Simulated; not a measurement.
# NaCuO2: reading a single point

```
Na O Cu
1.0
     6.27688    2.71525    0.00000
     3.13844   -1.35763    0.00000
     3.08529    0.00000   -5.18241
Na O Cu
2 4 2
Direct
  0.25000 0.50000 0.50000
  0.75000 0.50000 0.50000
  0.16670 0.33340 0.22270
  0.66670 0.33340 0.22270
  0.33330 0.66660 0.77730
  0.83330 0.66660 0.77730
  0.00000 0.00000 0.00000
  0.50000 0.00000 0.00000
```

The numbers come from plane-wave PAW DFT: r2SCAN, with U_eff = 3.41 eV on Cu d (atomic projectors), collinear spin, 500 eV, 4×7×4 Γ-centred k points, fermi-dirac occupations (width 0.1 eV). Nothing was relaxed.

The state carries no moments; the state need not be the lowest.

Q: Is the cell too large or too small?

A: The pressure is 2.9 GPa (compression positive), so with the atoms held at these fractions the cell would first expand. The principal stresses 1.0, 3.3, 4.4 GPa differ, so its shape would change too.

Q: Which orbitals make up the band edges?

A: Within 0.7 eV of the edges, the states project mainly on O p (77 %) and Cu d (21 %) below the gap and on O p (57 %) and Cu d (37 %) above it.

Q: Which atom feels the largest force, and which way?

A: The largest is on O3 (and as large on other atoms): 0.34 eV/Å, components (-0.04, 0.00, -0.33). It makes 131° with the line to a nearest neighbour, Cu8 at 1.82 Å.

Q: What is the band gap?

A: The gap is 0.99 eV, indirect or between spins (the least direct gap found is 1.42 eV).

Origin: a database entry at a rescaled volume. Caveats: the input typed no starting moments.

The run behind this (8 atoms in its input) took 1.8 min on one thread (processor not recorded). The program was a development build.
